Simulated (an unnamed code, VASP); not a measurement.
This is a calculation of CuO (Tenorite) for the unnamed code.

Contents of input.yaml:

```yaml
crystal:
  lattice:
    - [2.34185, -1.7113, 0.0]
    - [2.34185, 1.7113, 0.0]
    - [-0.8500274268, 0.0, 5.0578693947]
  atoms:
    - { symbol: Cu, position: [0.5, 0.0, 0.5] }
    - { symbol: Cu, position: [0.0, 0.5, 0.0] }
    - { symbol: O, position: [0.4184, 0.5816, 0.75] }
    - { symbol: O, position: [0.5816, 0.4184, 0.25] }
hamiltonian:
  xc: pbesol
  pseudopotentials: { kind: paw }
kpoints:
  mp_grid: { grid: [10, 10, 5] }
scf:
  occupations: { method: fermi_dirac, width: 0.05 }
output:
  forces: true
  stress: true
  eigenvalues: true
```

Potentials or basis: unnamed-code PAW.

The run is started by

```bash
$ dft run input.yaml --threads 1 --pin off --max-ram 3584MiB --backend cpu --events-out ev --progress --plain --runs-dir out
```

Q: Set up the same calculation for VASP 6.6.1. Potentials there: VASP PAW PBE potentials, release 64 (Cu, O).

A: As run (the cutoff follows the program's own potentials):

The input INCAR:

```
SYSTEM = CuO
  ALGO = Normal
  EDIFF = 1E-7
  ENCUT = 520
  GGA = PS
  ISIF = 2
  ISMEAR = -1
  LASPH = .TRUE.
  LCHARG = .FALSE.
  LREAL = .FALSE.
  LWAVE = .FALSE.
  NBANDS = 25
  NELM = 60
  PREC = Accurate
  SIGMA = 0.05
```

Contents of KPOINTS:

```
k-points
0
G
  10 10 5
  0 0 0
```

File POSCAR:

```
CuO
1.0
    2.3418500000     -1.7113000000      0.0000000000
    2.3418500000      1.7113000000      0.0000000000
   -0.8500274268      0.0000000000      5.0578693947
Cu O
2 2
Direct
    0.5000000000      0.0000000000      0.5000000000
    0.0000000000      0.5000000000      0.0000000000
    0.4184000000      0.5816000000      0.7500000000
    0.5816000000      0.4184000000      0.2500000000
```

Potentials or basis: VASP PAW PBE potentials, release 64 (Cu, O).

Launch:

```sh
$ cat potpaw_PBE.64/Cu/POTCAR potpaw_PBE.64/O/POTCAR > POTCAR
$ mpirun -np 1 vasp_std > vasp.out
```

Both were run:

|  | VASP | unnamed code | unnamed code less VASP |
| --- | --- | --- | --- |
| gap on the k mesh at the Fermi level (eV) | none | none | - |
| pressure (GPa) | -2.1 | -2.7 | -0.65 |
| largest component of the traceless stress (GPa) | 2.15 | 2.51 | +0.363 |
| rms of the force components (eV/Å) | 0.131 | 0.148 | +0.0167 |

Atom by atom the forces differ by 0.017 eV/Å (rms over components). A gap of «none» marks a metal or a gap that the smearing closes. The two sets of potentials don't hold the same shells in valence.

Caveats: the run has no spin polarisation; semilocal functionals often make such compounds metallic where correlation or magnetic order opens a gap, which also shifts bond lengths; the PAW data sets were made with another functional, which shifts forces and pressure a little (VASP); the pressure holds a Pulay correction of +0.8 GPa for the finite cutoff (unnamed code); the PAW data sets come from PBE, with cores solved anew for the run's functional, which leaves a small shift of forces and pressure (unnamed code). With open d or f shells a metallic result of PBEsol can be an artefact of self-interaction; +U or a hybrid may open a gap.

How long it took:

|  | unnamed code | VASP |
| --- | --- | --- |
| wall time | 8.2 s | not given |
| run on | 1 thread | 1 core |
| processor | Intel Xeon at 2.3 GHz | AMD EPYC 9R45 (Zen 5) |
| launch command | `dft run input.yaml --threads 1 --pin off --max-ram 3584MiB --backend cpu --events-out ev --progress --plain --runs-dir out` | `mpirun -np 1 vasp_std > vasp.out` |

Each time is that of a single run on a host shared with other jobs, which can slow it. A time includes anything else that the run computed. The unnamed code was a development build.
